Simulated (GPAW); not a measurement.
Runs of GPAW 26.7.0 on Ti. Symmetry: P6_3/mmc, No. 194, hexagonal system. Conventional cell: a = 2.950 Å, b = 2.950 Å, c = 4.680 Å, α = 90.00°, β = 90.00°, γ = 120.00°. Ti (site symmetry -6m2) is surrounded by 12 Ti at 2.89 to 2.95 Å. 

```csv
task,level,potentials or basis,cell,k mesh,optimizer,fmax,max steps,convergence,ranks,gap on the mesh (eV),pressure (GPa),relaxed volume (Å³/atom)
relaxation of cell and atoms,PBEsol+D3,"PAW data sets generated in the run's folder for this functional, pw",relaxed,9 × 9 × 5,BFGS,0.02 eV/Å,60,density=1e-05 forces=0.0001,-,none,0.0,16.04
relaxation of cell and atoms,PBEsol+D3(BJ)+ATM,"PAW data sets generated in the run's folder for this functional, pw",relaxed,9 × 9 × 5,BFGS,0.02 eV/Å,60,density=1e-05 forces=0.0001,-,none,-0.1,16.00
relaxation of cell and atoms,PBEsol+D3(BJ),"PAW data sets generated in the run's folder for this functional, pw",relaxed,9 × 9 × 5,BFGS,0.02 eV/Å,60,density=1e-05 forces=0.0001,-,none,-0.1,(b)
relaxation of cell and atoms,PBEsol,"PAW data sets generated in the run's folder for this functional, pw",relaxed,9 × 9 × 5,BFGS,0.02 eV/Å,60,density=1e-05 forces=0.0001,-,none,0.0,(a)
relaxation of cell and atoms,PBEsol+D4,"PAW data sets generated in the run's folder for this functional, pw",relaxed,9 × 9 × 5,BFGS,0.02 eV/Å,60,density=1e-05 forces=0.0001,-,none,0.0,16.50
```

Alike in all rows: no spin polarisation; cutoff (eV) 600; smearing fermi-dirac 0.05 eV.

Fill in the values left out.

(a) 16.65; (b) 15.84.

Caveats: the real-space grid changes only in steps as the cell moves; pairwise dispersion overbinds metals, which lowers pressure and volume (some runs).

A gap of «none» marks a metal or a gap under the smearing width.

Cost: 5 timed runs behind this (inputs of 2 atoms) took 85 to 90 s of wall time each (median 88 s), on one thread of Arm Neoverse V2. Of these: PBEsol cell relaxation, 85 s; PBEsol+D3 cell relaxation, 87 s; PBEsol+D3(BJ) cell relaxation, 89 s; PBEsol+D4 cell relaxation, 90 s. Each time covers all that its run computed. The hosts were shared, so the times are rough.
